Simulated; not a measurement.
All numbers below come from an electronic-structure code, DFT PBE, scalar-relativistic, plane waves, PAW, and for the lanthanide a 4f-in-core norm-conserving potential. Settings: cutoff 630 eV, Γ-centred meshes spaced at most about 0.3 Å⁻¹, and about 0.25 Å⁻¹ or finer for metals (2π included), Gaussian smearing. No spin polarisation.

All energies are static (0 K, no zero-point motion).

Compare these two cells of DyAg, each relaxed at this level.

A.

```
Dy Ag
1.0
     3.62729    0.00000    0.00000
     0.00000    3.62729    0.00000
     0.00000    0.00000    3.62729
Dy Ag
1 1
Direct
  0.50000 0.50000 0.50000
  0.00000 0.00000 0.00000
```

B.

```
Dy Ag
1.0
     3.85205    0.00000    0.00000
    -1.92602    3.33597    0.00000
     0.00000    0.00000    4.09691
Dy Ag
1 1
Direct
  0.00000 0.00000 0.50000
  0.66667 0.33333 0.00000
```

Question: Which form is favoured at zero pressure, and by what margin per atom?

Answer: A is lower, by 213 meV/atom. A has the caesium chloride type, space group Pm-3m (No. 221), 23.9 Å³/atom and no gap on its mesh; B has the tungsten carbide type, space group P-6m2 (No. 187), 26.3 Å³/atom and no gap. Counting all near atoms (those within 1.25 times the shortest distance at each site; a plus sign parts nearer from farther groups), A has Dy 8+6, Ag 8+6 and B has Dy 6, Ag 6. The denser one is the lower, and pressure would at first widen the difference. In A, around Dy lie 8 Ag at 3.14 Å and 6 Dy at 3.63 Å; around Ag lie 8 Dy at 3.14 Å and 6 Ag at 3.63 Å. In B, Dy has 6 Ag at 3.02 Å, 6 Dy at 3.85 Å and 2 Dy at 4.10 Å; around Ag lie 6 Dy at 3.02 Å. Origin: A, reached from a cell as deposited in COD, among other starts; B, invented.

Cells relaxed within their symmetry can be saddle points.

The lanthanide is trivalent by construction, without f bands, f moments or other valences.
